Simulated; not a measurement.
Wanted: the native input for a run.

```
Task                : relaxation of cell and atoms
Functional          : PBE
Potentials or basis : built-in PAW
Cutoff              : 420 eV (not typed: the program's choice for these potentials)
k mesh              : 7 × 5 × 4
Occupations         : fermi-dirac, width 0.05 eV
Spin                : collinear spin, ferromagnetic start
Starting moments    : [3.0, 0.0, 0.0, 0.0] μB
```

Mg3Fe:

```
Fe Mg
1.0
     2.93339    0.00000    0.00000
     0.00000    4.66957    0.00000
     0.00000    0.00000    5.14882
Fe Mg
1 3
Direct
  0.00000 0.00000 0.15881
  0.00000 0.50000 0.85784
  0.50000 0.50000 0.32017
  0.50000 0.00000 0.66317
```

The cell comes from a database or a generator and needn't be the stable form of this composition.

The input as run:

input.yaml

```yaml
crystal:
  lattice:
    - [2.933391, 0.0, 0.0]
    - [0.0, 4.669568, 0.0]
    - [0.0, 0.0, 5.148822]
  atoms:
    - { symbol: Fe, position: [0.0, 0.0, 0.158813], spin: 3.0 }
    - { symbol: Mg, position: [0.0, 0.5, 0.857841] }
    - { symbol: Mg, position: [0.5, 0.5, 0.320174] }
    - { symbol: Mg, position: [0.5, 0.0, 0.663173] }
hamiltonian:
  xc: pbe
  pseudopotentials: { kind: paw }
magnetization:
  spin_polarized: true
kpoints:
  mp_grid: { grid: [7, 5, 4] }
scf:
  occupations: { method: fermi_dirac, width: 0.05 }
output:
  forces: true
  stress: true
  eigenvalues: true
  write_density: true
  write_potential: true
  elf: true
  volumetric_format: npy
relax:
  f_tol: 0.01
  max_steps: 40
  cell: { stress_tol: 0.05 }
```

Potentials or basis: built-in PAW.

The run is started by

```sh
$ dft run input.yaml --threads 2 --pin off --max-ram 5632MiB --backend cpu --events-out ev --progress --plain --runs-dir out
```

It gave:

```json
{"Relaxed volume": "18.65 Å³/atom", "Relaxed cell": "a = 2.981 Å, b = 4.780 Å, c = 5.237 Å, α = 90.00°, β = 90.00°, γ = 90.00°", "Space group after relaxing (to 0.05 Å)": "Pmm2 (No. 25)", "Energy gained by relaxing": "11.2 meV/atom", "Ionic steps": "5", "Pressure after relaxing": "0.0 GPa", "Band gap on the k mesh": "none (metal or under the smearing width)", "Net moment": "2.44 μB per cell", "Absolute moment": "3.07 μB per cell", "Site moments": "Fe +2.63; Mg +0.00, -0.05, -0.06 μB"}
```

Caveat: the plane-wave basis is chosen anew once the cell has moved, so the energies of steps on either side of that aren't comparable.

Run time: 56 s on 2 threads of Arm Neoverse V1 (shared host), peak memory 0.46 GiB.
